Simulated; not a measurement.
Starting structure of a cell relaxation (symmetry kept):

```cif
data_structure
_symmetry_space_group_name_H-M 'P4/nmm:1'
_symmetry_Int_Tables_number 129
_cell_length_a 4.5000
_cell_length_b 4.5000
_cell_length_c 11.0800
_cell_angle_alpha 90.000
_cell_angle_beta 90.000
_cell_angle_gamma 90.000
_cell_volume 224.37
loop_
_atom_site_label
_atom_site_type_symbol
_atom_site_symmetry_multiplicity
_atom_site_Wyckoff_symbol
_atom_site_fract_x
_atom_site_fract_y
_atom_site_fract_z
_atom_site_occupancy
Ca1 Ca 2 c 0.00000 0.50000 0.72400 1
Mn1 Mn 2 a 0.00000 0.00000 0.00000 1
Bi1 Bi 2 b 0.00000 0.00000 0.50000 1
Bi2 Bi 2 c 0.00000 0.50000 0.16150 1
```

Computed with an electronic-structure code, DFT r2SCAN, scalar-relativistic, plane waves, PAW.

Cutoff 500 eV; k points 8×8×4 on the computed 8-atom cell (Γ-centred); Gaussian smearing, width 0.10 eV; collinear spin from starting moments 0 0 4.76 4.76 0 0 0 0 μB.

**Question.** What does it relax to?

**Answer.** The volume increases by 0.57 Å³/atom to 28.62 Å³/atom, and the energy falls by 4.4 meV/atom. The cell ends with a moment of 9.37 μB (only this magnetic start was tried). Final structure:
```xyz
8
Lattice="4.5118 0.0000 0.0000 0.0000 4.5118 0.0000 0.0000 0.0000 11.2473" Properties=species:S:1:pos:R:3 pbc="T T T"
Ca    0.0000    2.2559    8.2059
Ca    2.2559    0.0000    3.0414
Mn    0.0000    0.0000    0.0000
Mn    2.2559    2.2559    0.0000
Bi    0.0000    0.0000    5.6236
Bi    2.2559    2.2559    5.6236
Bi    0.0000    2.2559    1.8255
Bi    2.2559    0.0000    9.4218
```

The state reached may not be the lowest one. Spin-orbit coupling is left out, which matters for the bands of heavy elements. The program reads another magnetic order as possibly lower. Only parallel moments were tried here.

Cost: 1 run of about 21 core-minutes, on Arm Neoverse V2 (shared hosts).